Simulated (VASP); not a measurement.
EuO2:

```
Eu O
1.0
    -1.93055    1.93055    2.73861
     1.93055   -1.93055    2.73861
     1.93055    1.93055   -2.73861
Eu O
1 2
Cartesian
  0.0000 0.0000 2.7386
  1.9306 0.0000 1.3693
  0.0000 1.9306 1.3693
```

The cell comes from a database or a generator and needn't be the stable form of this composition.

| Quantity | Value |
| --- | --- |
| Program | VASP 6.6.1 |
| Task | relaxation of cell and atoms |
| Functional | r2SCAN |
| Potentials or basis | VASP PAW PBE potentials, release 64 (Eu, O) |
| Cutoff | 600 eV |
| k mesh | 7 × 7 × 7 |
| Occupations | gaussian, width 0.05 eV |
| Spin | collinear spin, ferromagnetic start |
| Starting moments | [7.0, 0.0, 0.0] μB |

At the start: pressure -2.3 GPa; volume 13.61 Å³/atom.

**Question.** Where does the relaxation end?

**Answer.** Over 3 steps the energy falls by 2.0 meV/atom and the volume is 13.35 Å³/atom (-1.9 %); space group Fm-3m (No. 225, to 0.05 Å); moment 5.00 μB per cell.

The path:
| step | energy change (eV) | largest force (eV/Å) | pressure (GPa) | volume (Å³) |
| --- | --- | --- | --- | --- |
| 1 | 0.0000 | 0.0000 | -2.30 | 40.83 |
| 2 | -0.0045 | 0.0000 | 1.11 | 39.68 |
| 3 | -0.0061 | 0.0000 | 0.10 | 40.04 |

Final structure:
```
Eu O
1.0
    -1.91794    1.91794    2.72104
     1.91794   -1.91794    2.72104
     1.91794    1.91794   -2.72104
Eu O
1 2
Direct
  0.50000 0.50000 0.00000
  0.25000 0.75000 0.50000
  0.75000 0.25000 0.50000
```

Caveat: the PAW data sets were made with another functional, which shifts forces and pressure a little; a cell with one magnetic atom can't hold antiferromagnetic order, which such compounds often take; without U or exact exchange the f levels are misplaced, which can close gaps and shift moments and volumes.

The r2SCAN cell relaxation behind this (3 atoms in its input) needed 8.5 min of wall time on one MPI rank of Intel Xeon 6975P-C (Granite Rapids). The command was `mpirun -np 1 vasp_std > vasp.out`. The host was shared, so the time is rough.
